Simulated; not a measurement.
**ThCN (P-3m1): zero-pressure volume and bulk modulus with PBEsol + D3(BJ)**

One table from this session's results is given with a row withheld; the runs are named, their logs left out.

Computed with an electronic-structure code (DFT PBEsol + D3(BJ), scalar-relativistic, plane waves, PAW, unless a step's input says otherwise).

6 further runs of the same task are left out: 6 set aside as unsound or not needed.

### The system as given

Symmetry: P-3m1, No. 164, trigonal system. The conventional cell has a = 4.006 Å, b = 4.006 Å, c = 7.414 Å, α = 90.00°, β = 90.00°, γ = 120.00°. C (site symmetry 3m) is surrounded by 1 C at 1.26 Å. N (site symmetry 3m) is surrounded by 4 Th at 2.36 to 2.38 Å. Around Th (site symmetry 3m) lie 4 N at 2.36 to 2.38 Å.

As a file:

```cif
data_structure
_symmetry_space_group_name_H-M 'P 1'
_symmetry_Int_Tables_number 1
_cell_length_a 4.0059
_cell_length_b 4.0059
_cell_length_c 7.4143
_cell_angle_alpha 90.015
_cell_angle_beta 90.015
_cell_angle_gamma 59.998
_cell_volume 103.04
loop_
_atom_site_label
_atom_site_type_symbol
_atom_site_fract_x
_atom_site_fract_y
_atom_site_fract_z
_atom_site_occupancy
C1 C 0.50013 0.50013 0.41496 1
C2 C 0.49987 0.49987 0.58504 1
N1 N 0.16662 0.16662 0.87925 1
N2 N 0.83338 0.83338 0.12075 1
Th1 Th 0.83328 0.83328 0.80295 1
Th2 Th 0.16672 0.16672 0.19705 1
```

This cell comes from an earlier session at PBE: 17.173 Å³/atom at -0.01 GPa, on a 6×6×4 mesh, mesh gap 2.00 eV.

Set-up of the first run:

input.yaml reads:

```yaml
crystal:
  lattice:
    - [3.4672313589, -2.0029024576, 0.118850779]
    - [3.4672313589, 2.0029024576, 0.118850779]
    - [-0.2562381424, 0.0, 7.4098677836]
  atoms:
    - { symbol: C, position: [0.500131125, 0.500131125, 0.4149578748] }
    - { symbol: C, position: [0.499868875, 0.499868875, 0.5850421252] }
    - { symbol: "N", position: [0.1666229499, 0.1666229499, 0.8792492752] }
    - { symbol: "N", position: [0.8333770501, 0.8333770501, 0.1207507248] }
    - { symbol: Th, position: [0.8332793005, 0.8332793005, 0.8029483332] }
    - { symbol: Th, position: [0.1667206995, 0.1667206995, 0.1970516668] }
basis:
  ecutwfc: 420
  ecutrho_ratio: 4
kpoints:
  mp_grid: { grid: [6, 6, 4] }
hamiltonian:
  xc: pbesol
  dispersion: d3bj
scf:
  occupations: { method: gaussian, width: 0.05 }
output:
  forces: true
  stress: true
  eigenvalues: true
relax:
  f_tol: 0.02
  max_steps: 40
  cell: { stress_tol: 0.2, fix: [volume] }
```

Started as:

```sh
$ dft run input.yaml --threads 8 --pin off --max-ram 12288MiB --backend cpu --events-out ev --progress --plain --runs-dir out
```

Among the steps run: At the given cell; Stepping to 16.549 Å³/atom; Stepping to 16.228 Å³/atom; Volume × 1.02 of the new zero; Volume × 1.04 of the new zero; Volume × 1.06 of the new zero; Volume × 1.08 of the new zero.

One table of the session follows, with a row left open; its other results are not shown here.

It belongs to the step «Energy and pressure against volume». 

| volume (Å³/atom) | energy (meV/atom) | pressure (GPa) |
| --- | --- | --- |
| 16.228 | 0.00 | 0.01 |
| 16.553 | ? | ? |
| 16.878 | 8.58 | -4.05 |
| 17.202 | 18.39 | -5.58 |
| 17.527 | 30.93 | -6.79 |

**Question.** Estimate the row for volume (Å³/atom) = 16.553.

Worked estimate for «energy (meV/atom)». A straight line through the neighbours (16.228, 0.00) and (16.878, 8.58) gives 0.00 + (8.58 − 0.00) × (16.553 − 16.228) / (16.878 − 16.228) = 4.29; a parabola fitted to 3 rows on both sides gives 2.44.

As computed: energy (meV/atom): 2.25; pressure (GPa): -2.16. In «energy (meV/atom)» the line misses by +2.04 and the parabola by +0.19.

Run times: 8 of the runs behind this (inputs of 6 atoms) took 7.1 to 9.4 s of wall time each (median 8.5 s), on 8 threads of Arm Neoverse V1. For example: PBE fixed-volume relaxation, 7.1 s. The hosts were shared, and the program was a development build.
